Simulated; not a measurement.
# GeI₂: what symmetry allows forces and stress to be

```xyz
3
Lattice="4.1300 0.0000 0.0000 -2.0650 3.5767 0.0000 0.0000 0.0000 6.7900" Properties=species:S:1:pos:R:3 pbc="T T T"
Ge    0.0000    0.0000    0.0000
I     0.0000    2.4295    1.6975
I     2.0650    1.1922    5.0925
```

All numbers below come from an electronic-structure code, DFT PBEsol, scalar-relativistic, plane waves, PAW.

Cutoff 420 eV; k points 9×9×4 on the computed 3-atom cell (Γ-centred); Gaussian smearing, width 0.02 eV; no spin polarisation.

This distorted cell has space group Cm, with 2 operations.

**Question.** Without a calculation: in which directions can each atom feel a force?

**Answer.** A force must be left unchanged by every operation that keeps its atom in place, so it lies in the space that those operations leave fixed. Atoms that the group maps onto each other feel forces of one size.
| atom | site symmetry | operations at the site | equivalent to atom | allowed force (Cartesian) |
| --- | --- | --- | --- | --- |
| Ge1 | m | 2 | 1 | in the plane normal to (1.00, 0.00, 0.00) |
| I2 | m | 2 | 2 | in the plane normal to (1.00, 0.00, 0.00) |
| I3 | m | 2 | 3 | in the plane normal to (1.00, 0.00, 0.00) |

That leaves 6 independent force components of 9, tied by 2 conditions that the forces sum to zero, so 4 remain. A relaxation in this cell that keeps the symmetry moves the atoms in these directions alone.

**Question.** And the stress tensor?

**Answer.** It must be invariant under the point group, which leaves 4 independent components: xz, xy vanish.

**Question.** Do the computed values obey this?

**Answer.** Yes. Forces (eV/Å):
```
Ge1  0.000  0.042 -0.005
I2   0.000 -0.110  0.292
I3   0.000  0.068 -0.287
```

Stress (GPa, compression positive, xx yy zz yz xz xy): 2.05 1.55 1.79 -0.45 0.00 0.00. The program imposes the same operations on density, forces and stress, so this confirms the analysis and is no independent test of the calculation.

  The cell holds layers, and where no dispersion correction was added their binding is poorly described.

Run time: the PBEsol single point behind this (3 atoms in its input) took 18 s of wall time on one thread (processor not recorded). The program was a development build.
